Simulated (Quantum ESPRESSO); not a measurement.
Crystal: NiO2.

```
Ni O
1.0
     2.43770   -1.40705    0.00000
     2.43770    1.40705    0.00000
    -1.60732    0.00000    4.52531
Ni O
1 2
Cartesian
  0.0000 0.0000 0.0000
  3.2268 0.0000 1.0453
  0.0413 0.0000 3.4800
```

Base run:

- Program: Quantum ESPRESSO 7.5
- Functional: PW91
- Potentials or basis: PseudoDojo 0.4 SR PBEsol stringent
- Cutoff: 1415 eV
- Density cutoff: 5660 eV
- k mesh: 8 × 8 × 4
- Occupations: gaussian, width 0.05 eV
- Spin: collinear spin, ferromagnetic start
- Starting moments: [4.0, 0.0, 0.0] μB
- Hubbard terms: Ni d U = 5 eV

Its results: band gap on the k mesh 0.71 eV, indirect (least direct gap 1.04 eV); pressure -9.5 GPa; net moment 0.00 μB per cell; site moments Ni +0.20; O -0.09 μB; largest force 1.637 eV/Å.

The run is repeated on the same cell with these changes: functional from PW91 to RPBE. What comes out?

Band gap on the k mesh 0.47 eV, indirect (least direct gap 0.82 eV); pressure -3.1 GPa; net moment 0.00 μB per cell; site moments Ni +0.37; O -0.18 μB; largest force 1.389 eV/Å.

RPBE binds less tightly than PW91, so the same cell stands under more pressure.

Caveats: the potentials were made for another functional, which shifts forces and pressure; the moment fell far below its start of 4 μB, so a state of higher moment may lie lower in energy.

A k mesh can miss the band edges.

Wall time of the runs with 3 atoms in the input: RPBE+U single point, 3.2 min; PW91+U single point, 3.4 min. They ran on 2 MPI ranks of Arm Neoverse V1. Launch command: `OMP_NUM_THREADS=1 mpirun -n 2 pw.x -nk 2 -in pw.in > pw.out`. The times give a sense of scale, and aren't a controlled comparison. The hosts were shared, so the times are rough.
